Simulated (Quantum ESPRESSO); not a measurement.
CaSi2: phonons with PBEsol

Crystal: CaSi2.

```
Ca Si
1.0
     1.91913    1.10801    5.27851
    -1.91913    1.10801    5.27851
     0.00000   -2.21602    5.27851
Ca Si
1 2
Direct
  0.00000 0.00000 0.00000
  0.19684 0.19684 0.19684
  0.80316 0.80316 0.80316
```

The cell is a database's computed one.

```json
{
  "Program": "Quantum ESPRESSO 7.5",
  "Task": "phonons",
  "Functional": "PBEsol",
  "Potentials or basis": "PseudoDojo 0.4.1 SR PBEsol standard",
  "Cutoff": "925 eV",
  "Density cutoff": "3701 eV",
  "k mesh": "7 × 7 × 7",
  "Occupations": "cold, width 0.272 eV",
  "Spin": "no spin polarisation",
  "Mixing beta": "0.5",
  "Most SCF iterations": "120",
  "SCF threshold": "6e-10 Ry"
}
```

```json
{
 "Relaxed volume": "21.86 Å³/atom",
 "Relaxed cell": "a = 5.659 Å, b = 5.659 Å, c = 5.659 Å, α = 39.35°, β = 39.35°, γ = 39.35°",
 "Space group after relaxing (to 0.05 Å)": "R-3m (No. 166)",
 "Pressure after relaxing": "0.0 GPa",
 "Band gap on the k mesh": "none (metal or under the smearing width)",
 "Highest phonon frequency at Γ": "425 cm⁻¹"
}
```

Forces on the atoms (eV/Å):
```
Ca   0.000  0.000  0.000
Si   0.000  0.000 -0.002
Si   0.000  0.000  0.002
```

The path:
| step | energy change (eV) | largest force (eV/Å) | pressure (GPa) | volume (Å³) |
| --- | --- | --- | --- | --- |
| 1 | 0.0000 | 0.0669 | -1.58 | 67.35 |
| 2 | -0.0047 | 0.0738 | -1.09 | 66.81 |
| 3 | -0.0088 | 0.0694 | -0.37 | 66.04 |
| 4 | -0.0097 | 0.0475 | 0.09 | 65.54 |
| 5 | -0.0098 | 0.0314 | 0.09 | 65.52 |
| 6 | -0.0100 | 0.0050 | 0.03 | 65.55 |
| 7 | -0.0100 | 0.0037 | 0.00 | 65.57 |
| 8 | -0.0100 | 0.0036 | 0.00 | 65.57 |
| 9 | -0.0100 | 0.0022 | 0.00 | 65.57 |

Final structure:
```
Ca Si
1.0
     1.90544    1.10010    5.21383
    -1.90544    1.10010    5.21383
     0.00000   -2.20021    5.21383
Ca Si
1 2
Direct
  0.00000 0.00000 0.00000
  0.19759 0.19759 0.19759
  0.80241 0.80241 0.80241
```

Levels at points of the mesh, in eV from the Fermi level:
```
           k point  band 6  band 7  band 8  band 9  band 10  band 11  band 12  band 13
(0.00, 0.00, 0.00)   -4.21   -2.37   -0.91   -0.91     2.12     3.03     3.03     3.03
```

Phonon frequencies in cm⁻¹ (negative: imaginary):
```tsv
q point	frequencies
(0.000, 0.000, 0.000)	-10 -10 -10 169 169 268 368 425 425
```

Optical modes at Γ, degenerate ones joined:
```csv
cm⁻¹,components,symmetry,active in
169,2,Eu,IR
268,1,A2u,IR
368,1,A1g,Raman
425,2,Eg,Raman
```

It took 33 min on 1 thread of Arm Neoverse V2, with other jobs on the host, peak memory 0.15 GiB.
